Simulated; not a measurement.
**CaF2 (Fluorite): the effect of functional**

The system is CaF2 (Fluorite).

```
CELL_PARAMETERS angstrom
0.00000 2.73100 2.73100
2.73100 0.00000 2.73100
2.73100 2.73100 0.00000
ATOMIC_POSITIONS crystal
Ca 0.00000 0.00000 0.00000
F 0.75000 0.75000 0.75000
F 0.25000 0.25000 0.25000
```

Alike in all runs:

| Item | Value |
| --- | --- |
| Program | unnamed code |
| Task | band structure |
| Potentials or basis | all-electron LAPW, scalar-relativistic |
| Basis error allowed | 0.002 eV/atom |
| k mesh | 8 × 8 × 8 |
| Occupations | fermi-dirac, width 0.05 eV |
| Spin | no spin polarisation |

| functional | cutoff | gap on the mesh (eV) | pressure (GPa) |
| --- | --- | --- | --- |
| PBEsol | 240 eV (chosen from the basis error) | 7.11 | -1.9 |
| LDA | 239 eV (chosen from the basis error) | ? | ? |
| r2SCAN | 240 eV (chosen from the basis error) | 7.95 | -1.1 |

**Question.** What does the run with functional LDA give?

**Answer.** gap on the mesh 6.91 eV; pressure -6.4 GPa.

Wall time of the runs with 3 atoms in the input: PBEsol band structure, 4.4 s; LDA band structure, 4.7 s; r2SCAN band structure, 6.2 s. They ran on 2 threads of AMD EPYC 7R13 (Zen 3). The times give a sense of scale, and aren't a controlled comparison. The hosts were shared, and the program was a development build.
